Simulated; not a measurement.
**Ca2Cu6P5**

The computed numbers are results of PBE, scalar-relativistic (no spin polarisation) in a plane-wave PAW code at 420 eV, 8×8×8 k-mesh, Gaussian smearing of 0.05 eV. The datasets are the program's generated set soft_2.

```
Ca Cu P
1.0
    -2.00867    2.00867   12.32393
     2.00867   -2.00867   12.32393
     2.00867    2.00867  -12.32393
Ca Cu P
2 6 5
Direct
  0.64895 0.64895 0.00000
  0.35105 0.35105 0.00000
  0.75000 0.25000 0.50000
  0.94628 0.44628 0.50000
  0.44628 0.94628 0.50000
  0.05372 0.55372 0.50000
  0.55372 0.05372 0.50000
  0.25000 0.75000 0.50000
  0.80244 0.80244 0.00000
  0.50000 0.50000 0.00000
  0.19756 0.19756 0.00000
  0.89442 0.89442 0.00000
  0.10558 0.10558 0.00000
```

The chain of runs began from a structure of the Materials Project database, expanded in volume; all values here are this work's own. Such entries can be computed or ordered models and not known phases.

The cell is relaxed to zero pressure at this level.

Path: Γ–X–P–N–Γ–M–S | S0–Γ | X–R | G–M, with Γ = (0.000, 0.000, 0.000), X = (0.000, 0.000, 0.500), P = (0.250, 0.250, 0.250), N = (0.000, 0.500, 0.000), M = (0.500, 0.500, -0.500), S = (0.257, 0.743, -0.257), S0 = (-0.257, 0.257, 0.257), R = (-0.013, 0.013, 0.500), G = (0.500, 0.500, -0.013) in reciprocal vectors of the calculation's cell.

Bands as a text map, energy in eV from the Fermi level (dashes), each leg drawn with the same width:
```
  3.71 |** ******* *****  ***** ** ***  *** ***************
  3.43 | *******    *** ** *  **********  *** *************
  3.14 |********** **** ************* ****************** **
  2.86 |****   ** *  ********  ***************         ****
  2.57 |*** *    ************** * *  *** *****         **  
  2.29 | ************ ** **   **   ** ******  ********* *  
  2.00 |  ** **      **** **  **  *********   *******      
  1.71 |**            ****  *******   **  ****           **
  1.43 | **             ****    ** ***  ** *            * *
  1.14 |*  *         *   * ******** * *** * **         ****
  0.86 |   **       *** * ** **    ***    **          **   
  0.57 |**   ********  * ** *  *** *     * ************   *
  0.29 |    ********    *  *      ****        ********  ** 
  0.00 |**-------------*----*************---**-----------**
 -0.29 | **            ** ** *****   ****  *           ****
 -0.57 |* *           ***********  *  ***** **          *  
 -0.86 | **              *       ** **   ****          ****
 -1.14 |** *         *   ****        *     ***         **  
 -1.43 | ***         *    *  ******** **** **         **  *
 -1.71 |  ***       ****** *       ***** ***          ** * 
 -2.00 |  *****************       * ********  ********* *  
 -2.29 | ** ***********  ***      *** ******* ************ 
 -2.57 |***************** ************     ****************
 -2.86 |***************************************************
 -3.14 |***************************************************
 -3.43 | *******************      **********  ***********  
 -3.71 |***************************************************
 -4.00 |***************************************************
        Γ    X    P    N    Γ    M    SS     ΓX    RG     M
```

Q: By these bands, is it a metal or an insulator, and if it has a gap, where are the band edges on this path?

A: A metal: bands cross the Fermi level.

The calculation's cell holds 159 valence electrons, an odd number. Without magnetic order each band takes two, so one stays part-filled and the crystal must be a metal. (Only strong correlation, outside this picture, could make a Mott insulator of it.)

Spin polarisation wasn't tried.

Time and hardware: the PBE single point behind this (13 atoms in its input) took 34 s (wall time) on 8 threads of Intel Xeon 6975P-C (Granite Rapids), with a peak memory of 3 GiB. Command: `dft run input.yaml --threads 8 --pin off --max-ram 14336MiB --backend cpu --events-out ev --progress --plain --runs-dir out`. The host was shared, and the program was a development build.
